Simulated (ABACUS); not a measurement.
Runs of ABACUS 3.10.1 on SnP. Symmetry: I4mm, No. 107, tetragonal system. The conventional cell has a = 3.841 Å, b = 3.841 Å, c = 6.070 Å, α = 90.00°, β = 90.00°, γ = 90.00°. Sn (site symmetry 4mm) has 5 P at 2.61 to 2.75 Å as nearest neighbours. Around P (site symmetry 4mm) lie 5 Sn at 2.61 to 2.75 Å. The cell comes from a database or a generator and needn't be the stable form of this composition.

```csv
task,potentials or basis,cell,gap on the mesh (eV),pressure (GPa),V0 of scaled cells (Å³/atom),B0 (GPa),largest force (eV/Å)
equation of state,"PseudoDojo NC SR 0.4.1 PBE standard, TZDP LCAO (the cutoffs set its grid)",as given,-,-,22.95,69,-
single point,"PseudoDojo NC SR 0.4.1 PBE standard, DZP LCAO (the cutoffs set its grid)",as given,none,2.7,-,-,(c)
single point,"PseudoDojo NC SR 0.4.1 PBE standard, TZDP LCAO (the cutoffs set its grid)",as given,none,1.8,-,-,(a)
equation of state,"PseudoDojo NC SR 0.4.1 PBE standard, DZP LCAO (the cutoffs set its grid)",as given,-,-,23.23,(b),-
single point,"PseudoDojo NC SR 0.4.1 PBE standard, DZP LCAO (the cutoffs set its grid)","atoms moved at random, drawn with an rms of 0.05 Å",none,3.4,-,-,0.62
```

Alike in all rows: level PBE; no spin polarisation; k mesh 10 × 10 × 10; cutoff (eV) 1361; smearing fermi-dirac 0.05 eV.

Question: Estimate the missing entries.

Answer: (a) 0.16; (b) 67; (c) 0.22.

Caveats: the atomic orbitals were generated for these runs and aren't a published set; the basis of atomic orbitals isn't converged, which shifts pressures, moduli and gaps; the cell was scaled at fixed shape and fractional positions, which overstates the stiffness of a crystal with free parameters, most of all of layers and chains (some runs).

A k mesh can miss the band edges, and the runs leave out spin-orbit coupling on Sn.

A gap of «none» marks a metal or a gap under the smearing width.

Wall times with 2 atoms in the input: PBE single point (3 runs), 4.7 to 12 s each; PBE equation of state (2 runs), 33 to 77 s each. They ran on 4 MPI ranks of Intel Xeon Platinum 8581C (Emerald Rapids). Launch command: `OMP_NUM_THREADS=1 mpirun -np 4 abacus > log`. Each time covers all that its run computed. The hosts were shared with other jobs.
